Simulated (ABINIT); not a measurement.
The system is PIr2.

```xyz
3
Lattice="0.0000 2.7675 2.7675 2.7675 0.0000 2.7675 2.7675 2.7675 0.0000" Properties=species:S:1:pos:R:3 pbc="T T T"
Ir    4.1513    4.1513    4.1513
Ir    1.3838    1.3838    1.3838
P     0.0000    0.0000    0.0000
```

Base run:

* Program: ABINIT 10.8.3 (patched build)
* Functional: HCTH407
* Potentials or basis: JTH PAW PBE v2.0
* Cutoff: 544 eV
* k mesh: 8 × 8 × 8
* Occupations: fermi-dirac, width 0.05 eV
* Spin: no spin polarisation

Its results: band gap on the k mesh none (metal or under the smearing width); pressure -5.7 GPa.

**Question.** The run is repeated on the same cell with these changes: functional from HCTH407 to BP86. What comes out?

**Answer.** Band gap on the k mesh none (metal or under the smearing width); pressure 10.9 GPa.

Caveats: the PAW data sets were made with another functional, which shifts forces and pressure a little; spin-orbit coupling is left out, which moves the levels of the heavy elements.

Wall times with 3 atoms in the input: HCTH407 band structure, 87 s; BP86 band structure, 1.9 min. They ran on one thread of AMD EPYC 9R14 (Zen 4). Launch command: `abinit run.abi > log 2>&1`. Each time covers all that its run computed. The hosts were shared with other jobs.
